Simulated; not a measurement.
**BaMn2Sb2: relaxation of cell and atoms with LDA**

BaMn2Sb2:

```
Ba Sb Mn
1.0
    -2.26515    2.26515    6.47191
     2.26515   -2.26515    6.47191
     2.26515    2.26515   -6.47191
Ba Sb Mn
1 2 2
Cartesian
  0.0000 0.0000 0.0000
  0.0000 0.0000 4.7085
  0.0000 0.0000 8.2353
  2.2652 0.0000 3.2360
  0.0000 2.2652 3.2360
```

The cell is a database's computed one.

- Program: an electronic-structure code
- Task: relaxation of cell and atoms
- Functional: LDA
- Potentials or basis: built-in PAW
- Cutoff: 420 eV (not typed: the program's choice for these potentials)
- k mesh: 8 × 8 × 8
- Occupations: fermi-dirac, width 0.05 eV
- Spin: collinear spin, ferromagnetic start
- Starting moments: [0.0, 0.0, 0.0, 4.0, 4.0] μB

```yaml
Relaxed_volume: 22.52 Å³/atom
Relaxed_cell: a = 7.642 Å, b = 7.642 Å, c = 7.642 Å, α = 149.81°, β = 149.81°, γ = 43.23°
Space_group_after_relaxing_to_0.05_Å: I4/mmm (No. 139)
Energy_gained_by_relaxing: 113.2 meV/atom
Ionic_steps: 12
Pressure_after_relaxing: 0.0 GPa
Largest_force_after_relaxing: 0.009 eV/Å
Net_moment: 4.09 μB per cell
Absolute_moment: 4.68 μB per cell
Site_moments: Ba -0.02; Sb -0.06; Mn +2.06 μB
```

Forces in eV/Å, atoms in the order of the input:
```
Ba   0.000  0.000  0.000
Sb   0.000  0.000  0.009
Sb   0.000  0.000 -0.009
Mn   0.000  0.000  0.000
Mn   0.000  0.000  0.000
```

The path:
```
step  energy change (eV)  largest force (eV/Å)  volume (Å³)
   1              0.0000                0.4568       132.83
   2             -0.3453                0.1212       116.28
   3             -0.3662                0.1912       114.49
   4             -0.4483                0.1073       110.46
   5             -0.4970                0.0384       110.26
   6             -0.5459                0.0724       111.99
   7             -0.5607                0.0505       111.43
   8             -0.5660                0.0047       112.68
   9             -0.5661                0.0045       112.55
  10             -0.5658                0.0044       112.55
  11             -0.5659                0.0089       112.59
  12             -0.5659                0.0089       112.59
```

Final structure:
```xyz
5
Lattice="-1.9904 1.9904 7.1049 1.9904 -1.9904 7.1049 1.9904 1.9904 -7.1049" Properties=species:S:1:pos:R:3 pbc="T T T"
Ba    0.0000    0.0000    0.0000
Sb    0.0000    0.0000    5.1223
Sb    0.0000    0.0000    9.0874
Mn    1.9904    0.0000    3.5524
Mn    0.0000    1.9904    3.5524
```

Wall time 11 min on 2 threads of Intel(R) Xeon(R) Processor @ 2.50GHz (Skylake/Cascade Lake), with other jobs on the host, peak memory 0.84 GiB.

Caveat: the volume moved by over 15 %; the magnetic or orbital state may not be the lowest; the plane-wave basis is chosen anew once the cell has moved, so the energies of steps on either side of that aren't comparable; only a ferromagnetic start was run, and an antiferromagnetic order may lie lower in energy; the PAW data sets come from PBE, with cores solved anew for the run's functional, which leaves a small shift of forces and pressure. Spin-orbit coupling is left out, which matters for the levels of Ba, Sb.
